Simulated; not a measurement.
These are results of an electronic-structure code, DFT PBE, scalar-relativistic, plane waves, PAW, not measurements. Settings: cutoff 420 eV, Γ-centred meshes spaced at most about 0.3 Å⁻¹, and about 0.25 Å⁻¹ or finer for metals (2π included), Gaussian smearing. Cells run with spin keep no moment; the others have no spin polarisation.

Temperature and zero-point effects are left out.

Question: Which of these relaxed structures of TiGe2 is the lowest in energy?
A.

```
CELL_PARAMETERS angstrom
4.76002 0.00000 0.00000
-2.38001 4.12230 0.00000
0.00000 0.00000 5.25956
ATOMIC_POSITIONS crystal
Ti 0.33333 0.66667 0.25000
Ti 0.66667 0.33333 0.75000
Ge 0.33333 0.66667 0.75000
Ge 0.66667 0.33333 0.25000
Ge 0.00000 0.00000 0.00000
Ge 0.00000 0.00000 0.50000
```

B.

```
CELL_PARAMETERS angstrom
2.89919 0.00000 0.00000
0.00000 2.89919 0.00000
0.00000 0.00000 6.16963
ATOMIC_POSITIONS crystal
Ti 0.00000 0.00000 0.00000
Ge 0.50000 0.50000 0.29698
Ge 0.50000 0.50000 0.70302
```

C.

```
CELL_PARAMETERS angstrom
4.85664 0.00000 0.00000
-2.42832 4.20597 0.00000
0.00000 0.00000 2.65668
ATOMIC_POSITIONS crystal
Ti 0.00000 0.00000 0.50000
Ge 0.33333 0.66667 0.50000
Ge 0.66667 0.33333 0.50000
```

D.

```
CELL_PARAMETERS angstrom
3.01530 0.00000 0.00000
-1.50765 2.61132 0.00000
0.00000 0.00000 13.47269
ATOMIC_POSITIONS crystal
Ti 0.33333 0.66667 0.25000
Ti 0.66667 0.33333 0.75000
Ge 0.33333 0.66667 0.59094
Ge 0.66667 0.33333 0.09094
Ge 0.33333 0.66667 0.90906
Ge 0.66667 0.33333 0.40906
```

Answer: B. The next of these, A, lies 271 meV/atom higher. Forms: B P4/mmm; A Ni2In type, P6_3/mmc; D 2H molybdenite type, P6_3/mmc; C P6/mmm. Counting Ge atoms around Ti (those within 1.25 times the shortest such distance or 1.15 times the sum of covalent radii; a plus sign parts nearer from farther groups): B has Ti 8; A has Ti 5+6; D has Ti 6; C has Ti 6. B holds Ge–Ge pairs (shortest 2.51 Å); A holds Ge–Ge chains (shortest 2.63 Å) (bonds between like non-metal atoms; other contacts aren't counted). All come from invented guesses. Shaken at random and relaxed again, B came back. The lowest form computed isn't among them: it has space group Fddd (No. 70), 16.2 Å³/atom, is reached from a cell as deposited in COD and lies 109 meV/atom below the best shown.

Cells without such a test can be saddle points. Some types were kept out of the candidates beforehand, so the set may lack a known form.
